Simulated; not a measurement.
# CdMoO4: from the listed structure to its properties, part 2 of 4

This session takes CdMoO4 and sets out to find the equilibrium cell and repeat the electronic structure at other levels of theory.

DFT PBE, scalar-relativistic, plane waves, PAW. The steps go on from the part before. Steps at another level of theory say so in their titles or inputs.

## Step 3: A loose first relaxation

input.yaml

```yaml
crystal:
  lattice:
    - [-2.578, 2.578, 5.598]
    - [2.578, -2.578, 5.598]
    - [2.578, 2.578, -5.598]
  atoms:
    - { symbol: Cd, position: [0.75, 0.25, 0.5] }
    - { symbol: Cd, position: [0.0, 0.0, 0.0] }
    - { symbol: Mo, position: [0.25, 0.75, 0.5] }
    - { symbol: Mo, position: [0.5, 0.5, 0.0] }
    - { symbol: O, position: [0.0081, 0.9071, 0.581] }
    - { symbol: O, position: [0.6571, 0.5761, 0.399] }
    - { symbol: O, position: [0.3261, 0.4271, 0.419] }
    - { symbol: O, position: [0.1771, 0.2581, 0.601] }
    - { symbol: O, position: [0.7419, 0.3429, 0.919] }
    - { symbol: O, position: [0.0929, 0.6739, 0.101] }
    - { symbol: O, position: [0.4239, 0.8229, 0.081] }
    - { symbol: O, position: [0.5729, 0.9919, 0.899] }
basis:
  ecutwfc: 420
kpoints:
  mp_grid: { grid: [6, 6, 6] }
hamiltonian:
  xc: pbe
scf:
  occupations: { method: gaussian, width: 0.1 }
output:
  forces: true
  stress: true
  eigenvalues: true
relax:
  adjacent_minimum: "off"
  f_tol: 0.05
  max_steps: 80
  cell: { stress_tol: 0.5 }
```

Run with:

```console
$ dft run input.yaml --threads 8 --pin off --max-ram 22528MiB --backend cpu --events-out ev --progress --plain --runs-dir out
```

Output:

```text
Warning: RAYON_NUM_THREADS=8 ignored (pool sized by the plan → 8); use --threads N
Engine: dft, aarch64-unknown-linux-gnu
Pseudopotentials: kind: paw
Pseudopotential: Cd, paw, valence charge 20, recommended cutoff 420 eV (normal), Cd.paw
Pseudopotential: Mo, paw, valence charge 14, recommended cutoff 420 eV (normal), Mo.paw
Pseudopotential: O, paw, valence charge 6, recommended cutoff 420 eV (normal), O.paw
Functional definition: PBE
  parameter kappa = 0.804
  parameter beta = 0.06672455060314922
  exchange = pbe_x(kappa = kappa, mu = beta*pi^2/3)
  correlation = pbe_c(beta = beta)
Crystal: 12 atoms, lattice volume = 148.819 Å³
Basis set: ecut = 420 eV, 2899 PW (Γ), exchange–correlation on 90×90×90 points (8 copies of the dense FFT grid, shifted against one another)
Bands: 70, of which v1, the nominal top of the filled ones, is band 58 counted from 1 (57 counted from 0)
Symmetry: 8 space group operations
Space group: I41/a (ITA 88), of the structure as read, at distance tolerance 5.3e-5 Å
k-points: 36 of 216
Non-local potential: Cd, projectors of the file, l = 0: 3, l = 1: 2, l = 2: 2, l = 3: 1
Non-local potential: Mo, projectors of the file, l = 0: 3, l = 1: 2, l = 2: 2, l = 3: 1
Non-local potential: O, projectors of the file, l = 0: 2, l = 1: 2, l = 2: 1
PAW form: soft (Blöchl's): semilocal exchange-correlation on the pseudo side does not see the compensation charge
PAW one-centre angular grid: Cd, 590 points (default); XC on 64 Gauss nodes
PAW one-centre angular grid: Mo, 590 points (default); XC on 64 Gauss nodes
PAW one-centre angular grid: O, 110 points (default); XC on 64 Gauss nodes
Initial density: superposition of atomic densities (neutral atoms: chi_scale 0, normalization atom), corrected by the library's trained network
Initial wavefunctions: pseudopotential atomic-orbital guess
Functional: x = pbe(κ = 0.804, μ = 0.2195149727645171), c = pbe(β = 0.06672455060314922)
SCF iter   1: F=—  HF=-30961.105966 eV  |F-HF|=—  |Δ(HF+E_count)|=         —  Δρ=2.25e-3  dr2=3.58e-3  ethr=1.77e-3  ⟨swp⟩=5.3  Hψ=9041  notcnv=0  defer=10
preconditioner: auto → Resta (q_TF=auto, 2.617 Å⁻¹)  ε∞=6.9  [insulator: Δε(μ)=2.545 eV  Ē_g=11.532 eV  σ=0.100 eV  W_gap=1.00  n_scr=36 (ndim 8)  ℏωp=27.9 eV  f_vac=0.050  D(μ)=0.00/eV (n_scr^D=0)  ε∞_Penn≈6.9]
SCF iter   2: F=—  HF=-30961.112357 eV  |F-HF|=—  |Δ(HF+E_count)|=   6.39e-3  Δρ=1.16e-3  dr2=6.60e-4  ethr=3.09e-6  ⟨swp⟩=2.1  Hψ=4649  notcnv=0  defer=10
SCF iter   3: F=—  HF=-30961.112986 eV  |F-HF|=—  |Δ(HF+E_count)|=   6.29e-4  Δρ=5.51e-4  dr2=2.07e-4  ethr=5.69e-7  ⟨swp⟩=2.0  Hψ=3374  notcnv=0  defer=10
SCF iter   4: F=—  HF=-30961.113194 eV  |F-HF|=—  |Δ(HF+E_count)|=   2.08e-4  Δρ=9.91e-5  dr2=1.54e-5  ethr=1.78e-7  ⟨swp⟩=2.0  Hψ=3274  notcnv=0  defer=10
SCF iter   5: F=—  HF=-30961.112934 eV  |F-HF|=—  |Δ(HF+E_count)|=   2.60e-4  Δρ=3.74e-5  dr2=2.74e-6  ethr=1.33e-8  ⟨swp⟩=2.0  Hψ=3303  notcnv=0  defer=10
SCF iter   6: F=—  HF=-30961.112937 eV  |F-HF|=—  |Δ(HF+E_count)|=   3.31e-6  Δρ=9.81e-6  dr2=1.39e-7  ethr=2.36e-9  ⟨swp⟩=2.0  Hψ=3733  notcnv=0  defer=10
SCF iter   7: F=-30961.112937 eV  HF=-30961.112937 eV  |F-HF|=5.18e-9  |Δ(HF+E_count)|=   1.96e-7  Δρ=4.45e-6  dr2=1.74e-8  ethr=8.62e-11  ⟨swp⟩=7.8  Hψ=9570  notcnv=0
SCF 1 converged in 7 iterations: F = -30961.112937 eV  dr2 = 1.74e-8
relax step   1: F+E_penalty+E_count = -30961.11293736 eV  Δ(F+E_penalty+E_count) = +0.000e0 eV  max|allowed force component| = 1.226e0 eV/Å  Δτ_max = 0.0000 Å  P = +11.640 GPa  Ω = 148.819 Å³  (7 SCF iters, dr2 threshold 1.00e-7 eV, accepted)
Crystal: 12 atoms, lattice volume = 156.463 Å³
Basis set: ecut = 420 eV, 3123 PW (Γ), exchange–correlation on 90×90×90 points (8 copies of the dense FFT grid, shifted against one another)
Initial density: handed on by an earlier stage of this run
Initial wavefunctions: those handed on with the density
iter 1 solved again at ethr=1.83e-4 eV; its pass at ethr=3.10e-3 eV (dr2=2.12e-1 eV) is discarded
SCF iter   1: F=—  HF=-30961.451409 eV  |F-HF|=—  |Δ(HF+E_count)|=         —  Δρ=1.25e-2  dr2=2.12e-1  ethr=1.83e-4  ⟨swp⟩=1.0  Hψ=10511  notcnv=0
preconditioner: auto → Resta (q_TF=auto, 2.596 Å⁻¹)  ε∞=7.2  [insulator: Δε(μ)=2.266 eV  Ē_g=10.965 eV  σ=0.100 eV  W_gap=1.00  n_scr=36 (ndim 8)  ℏωp=27.2 eV  f_vac=0.060  D(μ)=0.00/eV (n_scr^D=0)  ε∞_Penn≈7.2]
SCF iter   2: F=—  HF=-30961.418019 eV  |F-HF|=—  |Δ(HF+E_count)|=   3.34e-2  Δρ=5.59e-3  dr2=4.64e-2  ethr=1.83e-4  ⟨swp⟩=2.1  Hψ=4429  notcnv=0
SCF iter   3: F=—  HF=-30961.412106 eV  |F-HF|=—  |Δ(HF+E_count)|=   5.91e-3  Δρ=2.82e-3  dr2=1.03e-2  ethr=4.00e-5  ⟨swp⟩=2.0  Hψ=4042  notcnv=0
SCF iter   4: F=—  HF=-30961.411124 eV  |F-HF|=—  |Δ(HF+E_count)|=   9.82e-4  Δρ=7.77e-4  dr2=1.25e-3  ethr=8.84e-6  ⟨swp⟩=2.0  Hψ=4041  notcnv=0
SCF iter   5: F=—  HF=-30961.411141 eV  |F-HF|=—  |Δ(HF+E_count)|=   1.72e-5  Δρ=2.00e-4  dr2=7.81e-5  ethr=1.08e-6  ⟨swp⟩=2.0  Hψ=3528  notcnv=0
SCF iter   6: F=—  HF=-30961.410936 eV  |F-HF|=—  |Δ(HF+E_count)|=   2.05e-4  Δρ=7.88e-5  dr2=8.99e-6  ethr=6.73e-8  ⟨swp⟩=2.0  Hψ=4339  notcnv=0
SCF iter   7: F=-30961.410947 eV  HF=-30961.410946 eV  |F-HF|=1.01e-6  |Δ(HF+E_count)|=   1.01e-5  Δρ=1.76e-5  dr2=6.60e-7  ethr=1.03e-9  ⟨swp⟩=3.1  Hψ=9566  notcnv=0
SCF 2 converged in 7 iterations: F = -30961.410947 eV  dr2 = 6.60e-7
relax step   2: F+E_penalty+E_count = -30961.41094715 eV  Δ(F+E_penalty+E_count) = -2.980e-1 eV  max|allowed force component| = 1.169e-1 eV/Å  Δτ_max = 0.0512 Å  P = +0.040 GPa  Ω = 156.463 Å³  energy of the carried Pulay correction = -3.052e-2 eV  (7 SCF iters, dr2 threshold 1.20e-6 eV, accepted)
Crystal: 12 atoms, lattice volume = 155.603 Å³
Basis set: ecut = 420 eV, 3075 PW (Γ), exchange–correlation on 90×90×90 points (8 copies of the dense FFT grid, shifted against one another)
iter 1 solved again at ethr=1.39e-5 eV; its pass at ethr=3.10e-3 eV (dr2=1.61e-2 eV) is discarded
SCF iter   1: F=—  HF=-30961.431025 eV  |F-HF|=—  |Δ(HF+E_count)|=         —  Δρ=3.47e-3  dr2=1.54e-2  ethr=1.39e-5  ⟨swp⟩=2.0  Hψ=10578  notcnv=0
preconditioner: auto → Resta (q_TF=auto, 2.598 Å⁻¹)  ε∞=7.1  [insulator: Δε(μ)=2.363 eV  Ē_g=11.056 eV  σ=0.100 eV  W_gap=1.00  n_scr=36 (ndim 8)  ℏωp=27.3 eV  f_vac=0.055  D(μ)=0.00/eV (n_scr^D=0)  ε∞_Penn≈7.1]
SCF iter   2: F=—  HF=-30961.429471 eV  |F-HF|=—  |Δ(HF+E_count)|=   1.55e-3  Δρ=1.99e-3  dr2=3.64e-3  ethr=1.33e-5  ⟨swp⟩=1.0  Hψ=2520  notcnv=0
SCF iter   3: F=—  HF=-30961.429202 eV  |F-HF|=—  |Δ(HF+E_count)|=   2.69e-4  Δρ=1.06e-3  dr2=1.48e-3  ethr=3.14e-6  ⟨swp⟩=2.0  Hψ=3200  notcnv=0
SCF iter   4: F=—  HF=-30961.429061 eV  |F-HF|=—  |Δ(HF+E_count)|=   1.41e-4  Δρ=1.81e-4  dr2=6.89e-5  ethr=1.27e-6  ⟨swp⟩=2.1  Hψ=4034  notcnv=0
SCF iter   5: F=—  HF=-30961.428808 eV  |F-HF|=—  |Δ(HF+E_count)|=   2.53e-4  Δρ=6.40e-5  dr2=5.85e-6  ethr=5.94e-8  ⟨swp⟩=2.9  Hψ=4198  notcnv=0
SCF iter   6: F=-30961.428813 eV  HF=-30961.428813 eV  |F-HF|=2.35e-7  |Δ(HF+E_count)|=   4.76e-6  Δρ=1.95e-5  dr2=5.09e-7  ethr=7.36e-10  ⟨swp⟩=5.2  Hψ=9359  notcnv=0
SCF 3 converged in 6 iterations: F = -30961.428813 eV  dr2 = 5.09e-7
relax step   3: F+E_penalty+E_count = -30961.42881316 eV  Δ(F+E_penalty+E_count) = -1.787e-2 eV  max|allowed force component| = 4.615e-2 eV/Å  Δτ_max = 0.0372 Å  P = -0.144 GPa  Ω = 155.603 Å³  energy of the carried Pulay correction = -2.716e-2 eV  (6 SCF iters, dr2 threshold 8.54e-7 eV, accepted)
Basis set: ecut = 420 eV, 3075 PW (Γ), exchange–correlation on 96×96×96 points (8 copies of the dense FFT grid, shifted against one another)
Initial wavefunctions: pseudopotential atomic-orbital guess (no wavefunctions were taken with the density)
iter 1 solved again at ethr=3.55e-7 eV; its pass at ethr=3.10e-3 eV (dr2=4.12e-4 eV) is discarded
SCF iter   1: F=—  HF=-30961.463610 eV  |F-HF|=—  |Δ(HF+E_count)|=         —  Δρ=4.95e-4  dr2=5.42e-5  ethr=3.55e-7  ⟨swp⟩=3.0  Hψ=15162  notcnv=0
preconditioner: auto → Resta (q_TF=auto, 2.598 Å⁻¹)  ε∞=7.1  [insulator: Δε(μ)=2.345 eV  Ē_g=11.031 eV  σ=0.100 eV  W_gap=1.00  n_scr=36 (ndim 8)  ℏωp=27.3 eV  f_vac=0.055  D(μ)=0.00/eV (n_scr^D=0)  ε∞_Penn≈7.1]
SCF iter   2: F=—  HF=-30961.464265 eV  |F-HF|=—  |Δ(HF+E_count)|=   6.55e-4  Δρ=2.43e-4  dr2=2.21e-5  ethr=4.67e-8  ⟨swp⟩=2.0  Hψ=4032  notcnv=0
SCF iter   3: F=—  HF=-30961.464438 eV  |F-HF|=—  |Δ(HF+E_count)|=   1.73e-4  Δρ=1.16e-4  dr2=3.82e-6  ethr=1.91e-8  ⟨swp⟩=2.1  Hψ=3976  notcnv=0
SCF iter   4: F=—  HF=-30961.464428 eV  |F-HF|=—  |Δ(HF+E_count)|=   9.96e-6  Δρ=1.47e-5  dr2=9.37e-8  ethr=3.30e-9  ⟨swp⟩=2.0  Hψ=4032  notcnv=0
SCF iter   5: F=-30961.464428 eV  HF=-30961.464428 eV  |F-HF|=1.66e-8  |Δ(HF+E_count)|=   2.99e-7  Δρ=2.15e-6  dr2=6.68e-9  ethr=1.03e-11  ⟨swp⟩=4.1  Hψ=8394  notcnv=0
SCF 4 converged in 5 iterations: F = -30961.464428 eV  dr2 = 6.68e-9
relax step   4: F+E_penalty+E_count = -30961.46442844 eV  Δ(F+E_penalty+E_count) = -3.562e-2 eV  max|allowed force component| = 4.664e-2 eV/Å  Δτ_max = 0.0000 Å  P = +0.231 GPa  Ω = 155.603 Å³  stress off target by 2.51e-1 GPa  SCF on the basis re-selected at this cell (its energy is not comparable with the rows above)  (5 SCF iters)
basis re-selected at this cell: Δ(F+E_penalty+E_count) = -3.562e-2 eV, ΔP = +0.375 GPa vs the last step (what re-selecting the basis moved, of the pressure what is left beyond the Pulay correction that the steps carried, after the strain that the cell walked since its last selection, with what the two solves' SCF thresholds leave and, on support functions, any second-order correction that the steps lacked; it is no measure of the basis error at this ecutwfc). The dense FFT grid was sized anew with the basis: this SCF ran on 48×48×48 points, the steps before it on 45×45×45, so part of this shift can come from that change (see relax.cell in the input reference). This SCF's stress stands 2.51e-1 GPa from its target on what of the cell is left free (relax.cell.stress_tol is 5.00e-1 GPa) and its largest allowed force component is 4.66e-2 eV/Å (relax.f_tol is 5.00e-2 eV/Å): within both
SCF converged after 5 iterations
Free energy (F): -30961.464428 eV
Harris-Foulkes:  -30961.464428 eV  (|F-HF|=1.66e-8)
Internal energy: -30961.464428 eV  (E = F + TS)
E sigma→0 (E₀):  -30961.464428 eV
Fermi energy:    9.356074 eV
--- Per-component energies (eV) ---
  E_band       = -1340.564930
  E_kinetic    = 3278.172016
  E_local      = -11664.664882  (includes V_loc(G=0)·N_el)
  E_nonlocal   = 737.991754
  E_hartree    = 4804.811745
  E_xc         = -1302.632474
  E_vxc        = -1643.137622  (∫ρ·V_xc dr)
  E_paw        = -15835.646848  (= ΣΔE_a)
  E_vpaw       = -1658.566599  (= ΣTr[D̂ρ^β])
  E_aug_tail   = 0.019669  (compensation charges beyond the density's cutoff)
  E_ewald      = -10979.515408
  E_smearing   = -0.000000  (= −TS)
  E_closure    = 0.000000  (closes the sum)
  Σ components = -30961.464428   (vs F -30961.464428, Δ=0.00e0)
--- Forces (eV/Å), atoms counted from 1 ---
  atom   1  Cd     0.00000000    -0.00000000     0.00000000
  atom   2  Cd     0.00000000     0.00000000     0.00000000
  atom   3  Mo     0.00000000     0.00000000     0.00000000
  atom   4  Mo    -0.00000000     0.00000000     0.00000000
  atom   5  O      0.04663810     0.00999748    -0.03646379
  atom   6  O     -0.00999748     0.04663810    -0.03646379
  atom   7  O     -0.04663810    -0.00999748    -0.03646379
  atom   8  O      0.00999748    -0.04663810    -0.03646379
  atom   9  O     -0.04663810    -0.00999748     0.03646379
  atom  10  O      0.00999748    -0.04663810     0.03646379
  atom  11  O      0.04663810     0.00999748     0.03646379
  atom  12  O     -0.00999748     0.04663810     0.03646379
  max |Σ_I F_I| component: 6.94e-18 eV/Å
--- Stress (GPa, compression-positive) ---
        0.250705      -0.000000       0.000000
        0.000000       0.250705       0.000000
        0.000000       0.000000       0.190501
  P = ⅓ Tr σ = 0.2306 GPa (2.306 kbar)
--- Band table (eV; the first three rows and the last of 36) ---
  k-point 0: bands = ["-91.7144", "-91.7144", "-52.8163", "-52.8163", "-52.8160", "-52.8160", "-52.7932", "-52.7910", "-52.7909", "-52.7901", "-27.0694", "-27.0694", "-27.0617", "-27.0617", "-27.0572", "-27.0228", "-9.0219", "-8.2099", "-7.9959", "-7.9722", "-7.9722", "-7.8702", "-7.8182", "-7.8182", "1.8619", "1.8619", "1.8938", "2.0174", "2.1716", "2.2002", "2.2288", "2.2823", "2.2929", "2.2929", "3.4568", "3.5224", "4.2655", "4.2655", "4.2929", "4.3262", "4.3966", "4.9565", "4.9565", "5.3471", "5.4992", "5.5060", "6.0936", "6.0936", "7.1586", "7.1586", "7.1605", "7.1615", "7.1811", "7.1811", "7.6436", "7.9688", "8.1764", "8.1764", "10.5427", "11.8620", "11.9678", "12.2535", "12.5043", "13.9807", "13.9807", "14.1509", "14.1682", "14.1682", "14.9183", "15.4204"]
  k-point 1: bands = ["-91.7144", "-91.7144", "-52.8163", "-52.8162", "-52.8161", "-52.8160", "-52.7930", "-52.7911", "-52.7909", "-52.7901", "-27.0698", "-27.0689", "-27.0657", "-27.0623", "-27.0515", "-27.0242", "-8.9138", "-8.1790", "-8.0299", "-8.0193", "-7.9934", "-7.9684", "-7.8350", "-7.7613", "1.8796", "1.8965", "1.9008", "2.0371", "2.1347", "2.1841", "2.2362", "2.2615", "2.2843", "2.2937", "3.5506", "3.7008", "3.9070", "3.9822", "4.3802", "4.5143", "4.5257", "4.8637", "5.0742", "5.2047", "5.6418", "5.8379", "6.1264", "6.2448", "6.6718", "6.8453", "6.9883", "7.2165", "7.3627", "7.4195", "7.7429", "7.8523", "7.9390", "8.1821", "10.9228", "11.9418", "11.9747", "12.2151", "12.4724", "13.8007", "13.8539", "14.0847", "14.1540", "14.5113", "15.0022", "15.1015"]
  k-point 2: bands = ["-91.7144", "-91.7144", "-52.8162", "-52.8162", "-52.8161", "-52.8160", "-52.7926", "-52.7915", "-52.7907", "-52.7903", "-27.0707", "-27.0693", "-27.0678", "-27.0640", "-27.0432", "-27.0284", "-8.6464", "-8.1923", "-8.1476", "-8.0629", "-8.0466", "-7.9599", "-7.8949", "-7.7938", "1.9292", "1.9471", "1.9609", "2.0135", "2.1132", "2.1293", "2.2072", "2.2936", "2.2980", "2.3265", "3.5987", "3.6482", "3.9381", "4.0389", "4.1418", "4.3672", "5.0359", "5.0611", "5.1913", "5.2765", "5.7920", "6.0393", "6.1086", "6.1399", "6.4679", "6.6176", "6.8824", "6.9105", "7.2413", "7.5674", "7.5997", "7.7183", "7.7278", "8.0161", "11.6048", "12.0860", "12.1298", "12.2658", "12.5347", "13.7553", "13.8909", "14.0449", "14.3740", "14.5276", "14.5499", "14.8359"]
  k-point 35: bands = ["-91.7144", "-91.7144", "-52.8163", "-52.8163", "-52.8159", "-52.8159", "-52.7926", "-52.7926", "-52.7900", "-52.7900", "-27.0753", "-27.0753", "-27.0556", "-27.0556", "-27.0401", "-27.0401", "-8.6613", "-8.6613", "-7.9790", "-7.9790", "-7.9056", "-7.9056", "-7.8104", "-7.8104", "1.9244", "1.9244", "2.0038", "2.0038", "2.1434", "2.1434", "2.1901", "2.1901", "2.2980", "2.2980", "3.5981", "3.5981", "4.0380", "4.0380", "4.2617", "4.2617", "4.9731", "4.9731", "5.0907", "5.0907", "5.8284", "5.8284", "6.2225", "6.2225", "6.4022", "6.4022", "6.7204", "6.7204", "7.9263", "7.9263", "7.9344", "7.9344", "8.0844", "8.0844", "10.8031", "10.8031", "12.1864", "12.1864", "13.5059", "13.5059", "13.6312", "13.6312", "14.4928", "14.4928", "15.2678", "15.2678"]
--- Relaxed structure (3 steps of the walk, 3 accepted, 1 SCFs on fresh bases) ---
  F+E_penalty+E_count = -30961.46442844 eV   max|allowed force component| = 4.664e-2 eV/Å   (the final SCF, on the basis selected at the relaxed cell)
  cell:  # Å, volume = 155.6035 Å³
    - [-2.6060100394535155, 2.6060100394535155, 5.728054724879749]
    - [2.6060100394535155, -2.6060100394535155, 5.728054724879749]
    - [2.6060100394535155, 2.6060100394535155, -5.728054724879749]
  atoms:
    - { symbol: Cd, position: [0.7500000000000001, 0.24999999999999994, 0.5000000000000001] }
    - { symbol: Cd, position: [2.5293541084355965e-19, -1.3958671004594546e-19, 1.6822376609549857e-19] }
    - { symbol: Mo, position: [0.24999999999999994, 0.7500000000000001, 0.5000000000000001] }
    - { symbol: Mo, position: [0.5, 0.5, 1.682237660955003e-19] }
    - { symbol: O, position: [0.008717096610341313, 0.9086579343952952, 0.5858634986989751] }
    - { symbol: O, position: [0.6586579343952952, 0.5727944356963199, 0.399940837784954] }
    - { symbol: O, position: [0.32279443569631994, 0.422853597911366, 0.4141365013010248] }
    - { symbol: O, position: [0.172853597911366, 0.25871709661034115, 0.600059162215046] }
    - { symbol: O, position: [0.7412829033896589, 0.3413420656047048, 0.914136501301025] }
    - { symbol: O, position: [0.09134206560470484, 0.6772055643036801, 0.10005916221504599] }
    - { symbol: O, position: [0.4272055643036802, 0.8271464020886341, 0.0858634986989752] }
    - { symbol: O, position: [0.5771464020886341, 0.991282903389659, 0.8999408377849542] }
```

Run time: 11 s. Hardware: 8 threads of Arm Neoverse V2, shared host; peak memory 0.98 GiB.

The steps of the relaxation:

```
step  E - E(step 1) (eV/cell)  largest force component (eV/Å)  pressure (GPa)  volume (Å³)
   1                   0.0000                          1.2262           11.64       148.82
   2                  -0.2980                          0.1169            0.04       156.46
   3                  -0.3159                          0.0461           -0.14       155.60
   4                  -0.3515                          0.0466            0.23       155.60
```

Step 1 is the start. Step 4 repeats the geometry before it on a plane-wave basis chosen anew for that cell, so its energy need not be comparable with the rows above.

Lengths and angles in the start's conventional setting:

|  | before | after | change |
| --- | --- | --- | --- |
| a (Å) | 5.156 | 5.212 | +1.1 % |
| b (Å) | 5.156 | 5.212 | +1.1 % |
| c (Å) | 11.196 | 11.456 | +2.3 % |
| volume (Å³/atom) | 12.40 | 12.97 | +4.6 % |
| shortest distance (Å) | 1.751 | 1.790 | +2.2 % |
| space group (0.01 Å) | I4_1/a | I4_1/a | same |

Forces and stress were held to the start's 8 operations: a distortion of lower symmetry was not tested.

(Part 2 of 4 ends here.)
